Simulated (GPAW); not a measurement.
This GPAW 26.7.0 run on GaAs needs a look.

The input run.py:

```python
import json
import numpy as np
from ase.dft.bandgap import bandgap
from ase.io import read, write
from gpaw import GPAW, PW
from gpaw.response.g0w0 import G0W0

atoms = read('GaAs.cif')

calc = GPAW(mode=PW(450),
            xc='LDA',
            kpts={'size': (3, 3, 2), 'gamma': True},
            occupations={'name': 'fermi-dirac', 'width': 0.001},
            nbands=18,
            convergence={'density': 1e-06},
            maxiter=50,
            txt='gpaw.txt')
atoms.calc = calc
energy = atoms.get_potential_energy()
calc.write('gs.gpw')
write('result.traj', atoms)
print(f'Energy: {energy:.6f} eV')
print('Fermi level:', round(calc.get_fermi_level(), 4), 'eV')
print(f'Gap: {bandgap(calc)[0]:.4f} eV, direct: {bandgap(calc, direct=True)[0]:.4f} eV')

calc.diagonalize_full_hamiltonian(nbands=275)
calc.write('full.gpw', mode='all')

ibz = calc.get_ibz_k_points()
gap, vbm, cbm = bandgap(calc, output=None)
gap, direct, _ = bandgap(calc, direct=True, output=None)
gamma = int(np.abs(ibz).sum(1).argmin())
kpts = sorted({gamma, vbm[1], cbm[1], direct[1]})
gw = G0W0(calc='full.gpw',
          filename='gw',
          ecut=120,
          ecut_extrapolation=True,
          relbands=(-2, 2),
          kpts=kpts,
          integrate_gamma='reciprocal',
          nbands=271,
          mpa={'npoles': 8, 'wrange': [0, 54.4], 'varpi': 27.2, 'eta0': 0.27, 'eta_rest': 2.72, 'alpha': 1})
gw.calculate()
results = {mode: {key: np.asarray(r[key]).tolist() for key in ['f', 'eps', 'vxc', 'exx', 'sigma', 'Z', 'qp', 'sigma_eskn']}
           for mode, r in gw.all_results.items()}
json.dump({'kpts': ibz[kpts].tolist(), 'results': results}, open('gw.json', 'w'))
for mode, r in results.items():
    f, qp = np.array(r['f']), np.array(r['qp'])
    print(mode, 'quasiparticle energies (eV):')
    print(qp.round(3))
    print(mode, 'gap:', round(qp[f < 0.5].min() - qp[f > 0.5].max(), 4), 'eV')
```

GaAs.cif

```cif
data_GaAs
_cell_length_a 3.99359044
_cell_length_b 3.99359044
_cell_length_c 6.58610919
_cell_angle_alpha 90.00000000
_cell_angle_beta 90.00000000
_cell_angle_gamma 120.00000000
_space_group_name_H-M_alt 'P6_3mc'
_space_group_name_Hall 'P 6c -2c'
_space_group_IT_number 186
loop_
_space_group_symop_operation_xyz
'x,y,z'
'x-y,x,z+1/2'
'-y,x-y,z'
'-x,-y,z+1/2'
'-x+y,-x,z'
'y,-x+y,z+1/2'
'y,x,z+1/2'
'x,x-y,z'
'x-y,-y,z+1/2'
'-y,-x,z'
'-x,-x+y,z+1/2'
'-x+y,y,z'
loop_
_atom_site_label
_atom_site_type_symbol
_atom_site_symmetry_multiplicity
_atom_site_Wyckoff_symbol
_atom_site_fract_x
_atom_site_fract_y
_atom_site_fract_z
_atom_site_occupancy
As1 As 2 b 0.6666666667 0.3333333333 0.8740159000 1
Ga1 Ga 2 b 0.6666666667 0.3333333333 0.4999841000 1
```

Potentials or basis: the program's PAW data sets (release 1.2.1) made for this functional, pw.

Command:

```bash
$ OMP_NUM_THREADS=1 python run.py
```

gpaw.txt:

```text
__  _  _
 | _ |_)|_||  |
 |__||  | ||/\| - 26.7.0

Input parameters:
  mode=PW(ecut=450.00000000000006),
  convergence={'density': 1e-06},
  kpts=MonkhorstPack(size=(3, 3, 2), gamma=True),
  maxiter=50,
  nbands=18,
[... 207 lines left out ...]
|         14 |        10.051 |     0.000 |
|         15 |        11.726 |     0.000 |
|        ... |               |           |
|         17 |        12.714 |     0.000 |

Gap: 0.286 eV
Transition (v -> c):
  (s=0, k=0, n=7, [0.00, 0.00, 0.00]) -> (s=0, k=0, n=8, [0.00, 0.00, 0.00])
No difference between direct/indirect transitions
# Writing to gs.gpw (mode='')

Matrix size: 1988x1988
# Writing to full.gpw (mode='all')
```

On the terminal:

```text
Energy: -18.561605 eV
Fermi level: 4.7327 eV
Gap: 0.2863 eV, direct: 0.2863 eV
Traceback (most recent call last):
  File "run.py", line 34, in <module>
  File "response/g0w0.py", line 1340, in __init__
RuntimeError: nbands cannot be supplied with ecut-extrapolation.
```

Q: What happened, and what is wrong with the input?

A: The program refused the input. The input holds a flaw that was put in on purpose: band count typed beside cutoff extrapolation.

Timing: the GPAW run behind this (4 atoms in its input) lasted 46 s of wall time on one thread of Arm Neoverse V2. The host was shared with other jobs, which can slow a run.
